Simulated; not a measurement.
**TlCl: properties at the relaxed cell**

This session takes TlCl and sets out to repeat the electronic structure at other levels of theory.

The COD entry's cell or inner coordinates are ideal or old and differ from later refinements, so a difference from it is no clean test against experiment.

Program: an electronic-structure code. Level of theory: DFT PBE+D3(BJ), scalar-relativistic, plane waves, PAW. These are calculated values, not measurements.

1 further run of the same task is left out (set aside as unsound or not needed).

### Step 1. The structure to begin with

It takes space group Pm-3m (No. 221, cubic). The conventional cell has a = 3.918 Å, b = 3.918 Å, c = 3.918 Å, α = 90.00°, β = 90.00°, γ = 90.00°. Tl (site symmetry m-3m) has 8 Cl at 3.39 Å as nearest neighbours. Cl (site symmetry m-3m) has 8 Tl at 3.39 Å as nearest neighbours.

Coordinates:

```
CELL_PARAMETERS angstrom
3.91768 0.00000 0.00000
0.00000 3.91768 0.00000
0.00000 0.00000 3.91768
ATOMIC_POSITIONS crystal
Tl 0.00000 0.00000 0.00000
Cl 0.50000 0.50000 0.50000
```

It is the result of an earlier relaxation at this level (volume 30.06 Å³/atom; gap on the mesh: 2.23 eV).

### Step 2. The same geometry with PBE+D3(BJ) with spin-orbit coupling

input.yaml

```yaml
crystal:
  lattice:
    - [3.9176796992, 0.0, 0.0]
    - [0.0, 3.9176796992, 0.0]
    - [0.0, 0.0, 3.9176796992]
  atoms:
    - { symbol: Tl, position: [0.0, 0.0, 0.0] }
    - { symbol: Cl, position: [0.5, 0.5, 0.5] }
basis:
  ecutwfc: 420
kpoints:
  mp_grid: { grid: [8, 8, 8] }
  band_path:
    path:
      - [[0.0, 0.0, 0.0], [0.0, 0.5, 0.0], [0.5, 0.5, 0.0], [0.0, 0.0, 0.0], [0.5, 0.5, 0.5], [0.0, 0.5, 0.0]]
      - [[0.5, 0.5, 0.5], [0.5, 0.5, 0.0]]
    npoints: 10
hamiltonian:
  xc: pbe
  dispersion: d3bj
scf:
  occupations: { method: gaussian, width: 0.02 }
output:
  forces: true
  stress: true
  eigenvalues: true
  populations: true
  dos: { projected: true, de: 0.02 }
  bader: false
magnetization:
  noncollinear: true
  spin_orbit: true
```

On the command line:

```console
$ dft run input.yaml --threads 1 --pin off --max-ram 2560MiB --backend cpu --events-out ev --progress --plain --runs-dir out
```

The program printed:

```text
Warning: RAYON_NUM_THREADS=1 ignored (pool sized by the plan → 1); use --threads N
Engine: dft, x86_64-unknown-linux-gnu
Pseudopotentials: kind: paw_fr
Pseudopotential: Tl, paw_fr, valence charge 13, recommended cutoff 420 eV (normal), Tl.paw#standard-fr
Pseudopotential: Cl, paw_fr, valence charge 7, recommended cutoff 420 eV (normal), Cl.paw#standard-fr
Functional definition: PBE
  parameter kappa = 0.804
  parameter beta = 0.06672455060314922
  exchange = pbe_x(kappa = kappa, mu = beta*pi^2/3)
  correlation = pbe_c(beta = beta)
non-collinear run that drives no moment, with spin-orbit: no starting moment large enough to seed its density (crystal.atoms[].spin), no starting occupations that ask for one, no magnetisation constraint and no magnetic field, so the semilocal B_xc is pinned to zero
Crystal: 2 atoms, lattice volume = 60.129 Å³
Basis set: ecut = 420 eV, 1189 PW (Γ), exchange–correlation on 54×54×54 points (8 copies of the dense FFT grid, shifted against one another)
Bands: 28, of which v1, the nominal top of the filled ones, is band 20 counted from 1 (19 counted from 0)
Symmetry: 48 space group operations + 48 with time reversal
Magnetic group: BNS 221.93 (UNI 1595), of the structure as read, at distance tolerance 3.9e-5 Å
k-points: 35 of 512
Projection manifold: j_resolved (fully-relativistic pseudo-atomic orbitals)
Non-local potential: Tl, projectors of the file, l = 0: 2, l = 1: 4, l = 2: 4, l = 3: 2
Non-local potential: Cl, projectors of the file, l = 0: 2, l = 1: 4, l = 2: 4
PAW form: soft (Blöchl's): semilocal exchange-correlation on the pseudo side does not see the compensation charge
PAW one-centre angular grid: Tl, 590 points (default); XC on 64 Gauss nodes
PAW one-centre angular grid: Cl, 110 points (default); XC on 64 Gauss nodes
Initial density: superposition of atomic densities (chi_scale 0.1, normalization cell, long waves kept (reshape's long-wave potential 0.00 eV rms))
Initial wavefunctions: pseudopotential atomic-orbital guess
Functional: x = pbe(κ = 0.804, μ = 0.2195149727645171), c = pbe(β = 0.06672455060314922)
SCF iter   1: F=—  HF=-12562.386592 eV  |F-HF|=—  |Δ(HF+E_count)|=         —  Δρ=4.04e-2  dr2=1.76e0  dr2_m=0.00e0 (ungated)  ethr=3.10e-3  |M|=0.00e0 ∫|m|=0.00e0 μB  |m|>n=0.0e0 m-floor=0.0e0 τ_xc=0.0e0  β_m=0.30  ⟨swp⟩=8.1  Hψ=2662  notcnv=0
preconditioner: auto → Resta (q_TF=auto, 2.271 Å⁻¹)  ε∞=3.5  [insulator: Δε(μ)=0.893 eV  Ē_g=13.681 eV  σ=0.020 eV  W_gap=1.00  n_scr=18 (ndim 8)  ℏωp=21.4 eV  f_vac=0.000  D(μ)=0.00/eV (n_scr^D=0)  ε∞_Penn≈3.5]
spin=Noncollinear: Resta preconditioning applied to the charge; magnetization (m_x, m_y, m_z) channels mix plain (no charge-response kernel on spin).
SCF iter   2: F=—  HF=-12561.959806 eV  |F-HF|=—  |Δ(HF+E_count)|=   4.27e-1  Δρ=2.05e-2  dr2=4.58e-1  dr2_m=0.00e0 (ungated)  ethr=3.10e-3  |M|=0.00e0 ∫|m|=0.00e0 μB  |m|>n=0.0e0 m-floor=0.0e0 τ_xc=0.0e0  β_m=0.45  ⟨swp⟩=3.1  Hψ=1068  notcnv=0  defer=80
SCF iter   3: F=—  HF=-12561.806199 eV  |F-HF|=—  |Δ(HF+E_count)|=   1.54e-1  Δρ=4.95e-3  dr2=1.85e-2  dr2_m=0.00e0 (ungated)  ethr=2.29e-3  |M|=0.00e0 ∫|m|=0.00e0 μB  |m|>n=0.0e0 m-floor=0.0e0 τ_xc=0.0e0  β_m=0.67  ⟨swp⟩=2.4  Hψ=899  notcnv=0  defer=80
SCF iter   4: F=—  HF=-12561.803744 eV  |F-HF|=—  |Δ(HF+E_count)|=   2.45e-3  Δρ=1.54e-3  dr2=1.77e-3  dr2_m=0.00e0 (ungated)  ethr=9.26e-5  |M|=0.00e0 ∫|m|=0.00e0 μB  |m|>n=0.0e0 m-floor=0.0e0 τ_xc=0.0e0  β_m=0.72  ⟨swp⟩=3.5  Hψ=1031  notcnv=0  defer=80
SCF iter   5: F=—  HF=-12561.803946 eV  |F-HF|=—  |Δ(HF+E_count)|=   2.01e-4  Δρ=3.44e-4  dr2=1.00e-4  dr2_m=0.00e0 (ungated)  ethr=8.87e-6  |M|=0.00e0 ∫|m|=0.00e0 μB  |m|>n=0.0e0 m-floor=0.0e0 τ_xc=0.0e0  β_m=0.86  ⟨swp⟩=2.0  Hψ=910  notcnv=0  defer=80
SCF iter   6: F=—  HF=-12561.804012 eV  |F-HF|=—  |Δ(HF+E_count)|=   6.67e-5  Δρ=5.02e-5  dr2=1.45e-6  dr2_m=0.00e0 (ungated)  ethr=5.00e-7  |M|=0.00e0 ∫|m|=0.00e0 μB  |m|>n=0.0e0 m-floor=0.0e0 τ_xc=0.0e0  β_m=0.93  ⟨swp⟩=2.0  Hψ=591  notcnv=0  defer=80
SCF iter   7: F=-12561.804015 eV  HF=-12561.804015 eV  |F-HF|=3.12e-8  |Δ(HF+E_count)|=   2.85e-6  Δρ=7.61e-6  dr2=5.35e-8  dr2_m=0.00e0 (ungated)  ethr=5.00e-10  |M|=0.00e0 ∫|m|=0.00e0 μB  |m|>n=0.0e0 m-floor=0.0e0 τ_xc=0.0e0  ⟨swp⟩=10.7  Hψ=2566  notcnv=0
WARN: dispersion: an atom stands within reach of a switch of its C6 between two reference coordination numbers of its element: through that C6 alone, e_disp changes by 0.025 eV or more while the distances to its neighbours run over a stretch of 0.05 Å that contains this geometry (sites counted from 0 in the run's list of atoms or, in a supercell that it derives, in that cell's: here a list of 2) — site 0 (Tl): coordination number 2.210 (about 1.84 to 2.58 with every neighbour 0.05 Å farther or nearer), switch near 2.436 between the references 1.930 (weight 0.86) and 2.942 (weight 0.14), e_disp changing by some 0.04 eV. This is how the published method behaves, and the energy and the forces stay consistent. Where you compare this geometry's total energy with another's, compare their components.e_disp too, and, where the geometries are yours to choose, keep both on one side of the switch, which a site's coordination number tells: a relaxation that ends in reach of it can search the other side under relax.adjacent_minimum: search, except where no move that the cell, the constraints and the symmetry allow carries the atom there
SCF 1 converged in 7 iterations: F = -12561.804015 eV  dr2 = 5.35e-8
NSCF: frozen V_eff on 62 k-points
SCF converged after 7 iterations
Magnetization: |M| = 0.0000 μB,  M = (+0.0000, +0.0000, +0.0000) μB
Absolute magnetization: 0.0000 μB (∫|m|)
  site 0: m = (+0.0000, +0.0000, +0.0000) μB, |m| = 0.0000 μB  (R = 1.40 Å)
  site 1: m = (+0.0000, +0.0000, +0.0000) μB, |m| = 0.0000 μB  (R = 1.40 Å)
Free energy (F): -12561.804015 eV
Harris-Foulkes:  -12561.804015 eV  (|F-HF|=3.12e-8)
Internal energy: -12561.804015 eV  (E = F + TS)
E sigma→0 (E₀):  -12561.804015 eV
Fermi energy:    5.271785 eV
--- Per-component energies (eV) ---
  E_band       = -52.157191
  E_kinetic    = 491.756716
  E_local      = -1236.291578  (includes V_loc(G=0)·N_el)
  E_nonlocal   = 345.324139
  E_hartree    = 437.980576
  E_xc         = -337.897312
  E_vxc        = -263.970438  (∫ρ·V_xc dr)
  E_paw        = -10857.191550  (= ΣΔE_a)
  E_vpaw       = -264.938934  (= ΣTr[D̂ρ^β])
  E_aug_tail   = 0.000123  (compensation charges beyond the density's cutoff)
  E_ewald      = -1404.949850
  E_disp       = -0.535280  (pairwise vdW)
  E_smearing   = -0.000000  (= −TS)
  E_closure    = -0.000000  (closes the sum)
  Σ components = -12561.804015   (vs F -12561.804015, Δ=0.00e0)
--- Forces (eV/Å), atoms counted from 1 ---
  atom   1  Tl     0.00000000     0.00000000     0.00000000
  atom   2  Cl    -0.00000000    -0.00000000    -0.00000000
  max |Σ_I F_I| component: 4.15e-29 eV/Å
--- Stress (GPa, compression-positive) ---
       -0.165995       0.000000       0.000000
       -0.000000      -0.165995       0.000000
        0.000000       0.000000      -0.165995
  P = ⅓ Tr σ = -0.1660 GPa (-1.660 kbar)
--- Band table (eV; the first three rows and the last of 35) ---
  k-point 0: bands = ["-9.0734", "-9.0734", "-6.6401", "-6.6401", "-6.6401", "-6.6401", "-4.4923", "-4.4923", "-4.4923", "-4.4923", "-4.3566", "-4.3566", "-0.0303", "-0.0303", "2.9589", "2.9589", "3.1479", "3.1479", "3.1479", "3.1479", "10.4003", "10.4003", "12.3122", "12.3122", "12.3122", "12.3122", "12.5013", "12.5013"]
  k-point 1: bands = ["-9.0453", "-9.0453", "-6.6406", "-6.6406", "-6.6359", "-6.6359", "-4.4926", "-4.4926", "-4.4834", "-4.4834", "-4.3638", "-4.3638", "-0.1327", "-0.1327", "3.0282", "3.0282", "3.1984", "3.1984", "3.2286", "3.2286", "9.8409", "9.8409", "11.4548", "11.4548", "12.3317", "12.3317", "12.4099", "12.4099"]
  k-point 2: bands = ["-8.9757", "-8.9757", "-6.6420", "-6.6420", "-6.6268", "-6.6268", "-4.4944", "-4.4944", "-4.4623", "-4.4623", "-4.3798", "-4.3798", "-0.3742", "-0.3742", "3.1922", "3.1922", "3.3241", "3.3241", "3.5060", "3.5060", "8.4602", "8.4602", "10.8262", "10.8262", "11.9231", "11.9231", "12.6895", "12.6895"]
  k-point 34: bands = ["-8.6262", "-8.6262", "-6.6192", "-6.6192", "-6.6192", "-6.6192", "-4.5307", "-4.5307", "-4.3835", "-4.3835", "-4.3835", "-4.3835", "2.1570", "2.1570", "2.5928", "2.5928", "2.6530", "2.6530", "2.6530", "2.6530", "6.1944", "6.1944", "7.4637", "7.4637", "7.4637", "7.4637", "16.8317", "16.8317"]
--- Löwdin populations: 2 sites ---
  site symbol       q [e]
     0     Tl     12.6464
     1     Cl      7.3270
  spilling = 0.001327 (of n_electrons = 20.000000)
```

Run time: 9.8 s. Hardware: 1 thread of Intel Xeon 6975P-C (Granite Rapids), shared host; peak memory 0.49 GiB.

Per atom:

```
atom  Löwdin electrons
 Tl1             12.65
 Cl2              7.33
```

bands.tsv at the labelled points (eV, zero at the valence-band top; the bands nearest the gap):

```tsv
point	band 17	band 18	band 19	band 20	band 21	band 22	band 23	band 24
Γ	-1.20	-1.20	-1.20	-1.20	6.05	6.05	7.96	7.96
X	-0.84	-0.84	0.00	0.00	2.05	2.05	5.90	5.90
M	-2.55	-2.55	-0.83	-0.83	4.16	4.16	5.16	5.16
Γ	-1.20	-1.20	-1.20	-1.20	6.05	6.05	7.96	7.96
R	-1.70	-1.70	-1.70	-1.70	1.85	1.85	3.12	3.12
X	-0.84	-0.84	0.00	0.00	2.05	2.05	5.90	5.90
R	-1.70	-1.70	-1.70	-1.70	1.85	1.85	3.12	3.12
M	-2.55	-2.55	-0.83	-0.83	4.16	4.16	5.16	5.16
```

Highest filled and lowest empty level along the path:

```
distance (1/Å)  highest filled (eV)  lowest empty (eV)
          0.00                -1.20               6.05
          0.32                -0.98               4.71
          0.64                -0.25               2.51
          0.96                -0.15               2.33
          1.28                -0.85               3.60
          1.60                -0.83               4.16
          2.06                -0.59               3.65
          2.51                -0.95               5.46
          3.02                -0.77               5.30
          3.57                -0.91               3.47
          4.13                -1.70               1.85
          4.58                -1.40               3.02
          5.03                -0.27               2.56
          5.34                -1.69               1.91
          5.66                -1.31               3.06
          5.98                -0.86               4.11
```

States per cell in windows of 1 eV, from dos.tsv and pdos.tsv (zero at the valence-band top):

```
from  to  total  Tl 6s  Tl 6p  Cl 3p
  -8  -7   0.00   0.00   0.00   0.00
  -7  -6   0.00   0.00   0.00   0.00
  -6  -5   0.00   0.00   0.00   0.00
  -5  -4   1.41   0.95   0.12   0.30
  -4  -3   0.52   0.35   0.06   0.10
  -3  -2   0.73   0.07   0.14   0.52
  -2  -1   3.51   0.20   0.27   3.01
  -1   0   1.83   0.29   0.04   1.49
   0   1   0.00   0.00   0.00   0.00
   1   2   0.00   0.00   0.00   0.00
   2   3   0.29   0.00   0.24   0.03
   3   4   1.58   0.03   1.25   0.21
   4   5   1.00   0.02   0.82   0.11
   5   6   1.29   0.03   1.07   0.11
   6   7   1.14   0.03   0.97   0.06
```

Below -8 eV lie 12 or so more states.

### Step 3. Band edges anywhere in the zone (PBE+D3(BJ) with spin-orbit coupling)

input.yaml

```yaml
crystal:
  lattice:
    - [3.9176796992, 0.0, 0.0]
    - [0.0, 3.9176796992, 0.0]
    - [0.0, 0.0, 3.9176796992]
  atoms:
    - { symbol: Tl, position: [0.0, 0.0, 0.0] }
    - { symbol: Cl, position: [0.5, 0.5, 0.5] }
basis:
  ecutwfc: 420
kpoints:
  mp_grid: { grid: [8, 8, 8] }
  band_path: { path: [VBM, CBM], npoints: 2 }
hamiltonian:
  xc: pbe
  dispersion: d3bj
scf:
  occupations: { method: gaussian, width: 0.02 }
output:
  forces: false
  stress: false
  eigenvalues: true
magnetization:
  noncollinear: true
  spin_orbit: true
checkpoint:
  read: start.run
  write: ck
  compress: false
  write_wavefunctions: false
  write_every: 100000
```

On the command line:

```console
$ dft run input.yaml --threads 1 --pin off --max-ram 2560MiB --backend cpu --events-out ev --progress --plain --runs-dir out
```

The program printed:

```text
[... 46 lines left out ...]
SCF converged after 2 iterations
Magnetization: |M| = 0.0000 μB,  M = (+0.0000, +0.0000, +0.0000) μB
Absolute magnetization: 0.0000 μB (∫|m|)
  site 0: m = (+0.0000, +0.0000, +0.0000) μB, |m| = 0.0000 μB  (R = 1.40 Å)
  site 1: m = (+0.0000, +0.0000, +0.0000) μB, |m| = 0.0000 μB  (R = 1.40 Å)
Free energy (F): -12561.804008 eV
Harris-Foulkes:  -12561.804008 eV  (|F-HF|=2.43e-8)
Internal energy: -12561.804008 eV  (E = F + TS)
E sigma→0 (E₀):  -12561.804008 eV
Fermi energy:    5.271789 eV
--- Per-component energies (eV) ---
  E_band       = -52.157360
  E_kinetic    = 491.756318
  E_local      = -1236.291456  (includes V_loc(G=0)·N_el)
  E_nonlocal   = 345.324258
  E_hartree    = 437.980696
  E_xc         = -337.897154
  E_vxc        = -263.970241  (∫ρ·V_xc dr)
  E_paw        = -10857.191664  (= ΣΔE_a)
  E_vpaw       = -264.938941  (= ΣTr[D̂ρ^β])
  E_aug_tail   = 0.000123  (compensation charges beyond the density's cutoff)
  E_ewald      = -1404.949850
  E_disp       = -0.535280  (pairwise vdW)
  E_smearing   = -0.000000  (= −TS)
  E_closure    = 0.000000  (closes the sum)
  Σ components = -12561.804008   (vs F -12561.804008, Δ=0.00e0)
--- Band table (eV; the first three rows and the last of 35) ---
  k-point 0: bands = ["-9.0733", "-9.0733", "-6.6401", "-6.6401", "-6.6401", "-6.6401", "-4.4923", "-4.4923", "-4.4923", "-4.4923", "-4.3567", "-4.3567", "-0.0303", "-0.0303", "2.9589", "2.9589", "3.1480", "3.1480", "3.1480", "3.1480", "10.4003", "10.4003", "12.3122", "12.3122", "12.3122", "12.3122", "12.5013", "12.5013"]
  k-point 1: bands = ["-9.0452", "-9.0452", "-6.6407", "-6.6407", "-6.6360", "-6.6360", "-4.4927", "-4.4927", "-4.4835", "-4.4835", "-4.3638", "-4.3638", "-0.1327", "-0.1327", "3.0282", "3.0282", "3.1985", "3.1985", "3.2287", "3.2287", "9.8409", "9.8409", "11.4548", "11.4548", "12.3317", "12.3317", "12.4099", "12.4099"]
  k-point 2: bands = ["-8.9756", "-8.9756", "-6.6420", "-6.6420", "-6.6268", "-6.6268", "-4.4945", "-4.4945", "-4.4624", "-4.4624", "-4.3798", "-4.3798", "-0.3742", "-0.3742", "3.1923", "3.1923", "3.3242", "3.3242", "3.5060", "3.5060", "8.4602", "8.4602", "10.8262", "10.8262", "11.9231", "11.9231", "12.6895", "12.6895"]
  k-point 34: bands = ["-8.6262", "-8.6262", "-6.6193", "-6.6193", "-6.6193", "-6.6193", "-4.5308", "-4.5308", "-4.3836", "-4.3836", "-4.3836", "-4.3836", "2.1570", "2.1570", "2.5929", "2.5929", "2.6530", "2.6530", "2.6530", "2.6530", "6.1943", "6.1943", "7.4637", "7.4637", "7.4637", "7.4637", "16.8317", "16.8317"]
```

Run time: 12 s. Hardware: 1 thread of Intel Xeon 6975P-C (Granite Rapids), shared host; peak memory 0.45 GiB.

start.run is the saved state of the run that this one goes on from.

(Part 1 of 2 ends here.)
